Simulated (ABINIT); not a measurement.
A run of ABINIT 10.8.3 (patched build):

The input run.abi:

```
ndtset 2

pp_dirpath "./"
pseudos "Ta.GGA_PBE-JTH.xml, C.GGA_PBE-JTH.xml"

acell 5.9409148474 5.9409148474 5.9409148474
rprim
     0.0000000000     0.7071067812     0.7071067812
     0.7071067812     0.0000000000     0.7071067812
     0.7071067812     0.7071067812     0.0000000000
ntypat 2
znucl 73 6
natom 2
typat 1 2
xred
     0.0000000000     0.0000000000     0.0000000000
     0.5000000000     0.5000000000     0.5000000000

ecut 20.0
pawecutdg 40.0

ixc -150130

occopt 3
tsmear 0.05 eV

nstep 100

iomode 3
prtwf 0
prteig 0
prtebands 0
enunit 1
prtden1 1
prtvha1 1
prtvclmb1 1
prtpot1 1

kptopt1 1
ngkpt1 10 10 10
nshiftk1 1
shiftk1 0.0 0.0 0.0
nband1 13
tolvrs1 1.0e-9

iscf2 -2
getden2 1
nband2 17
nbdbuf2 2
tolwfr2 1.0e-12
kptopt2 -9
ndivsm2 8
prteig2 1
prtvol2 -3
kptbounds2
     0.0000000000     0.0000000000     0.0000000000
     0.5000000000     0.0000000000     0.5000000000
     0.5000000000     0.2500000000     0.7500000000
     0.3750000000     0.3750000000     0.7500000000
     0.0000000000     0.0000000000     0.0000000000
     0.5000000000     0.5000000000     0.5000000000
     0.6250000000     0.2500000000     0.6250000000
     0.5000000000     0.2500000000     0.7500000000
     0.5000000000     0.5000000000     0.5000000000
     0.3750000000     0.3750000000     0.7500000000
```

Potentials or basis: JTH PAW PBE v2.0.

Launch:

```sh
$ abinit run.abi > log 2>&1
```

Hardware: 1 thread of Arm Neoverse V1 (shared host).

How long does it take, and how much memory?

It took 50 s on 1 thread of Arm Neoverse V1 (shared host), peak memory 0.12 GiB. Counts: scf iterations 14, mpi ranks 1, k points 47, bands 13, plane waves 644.
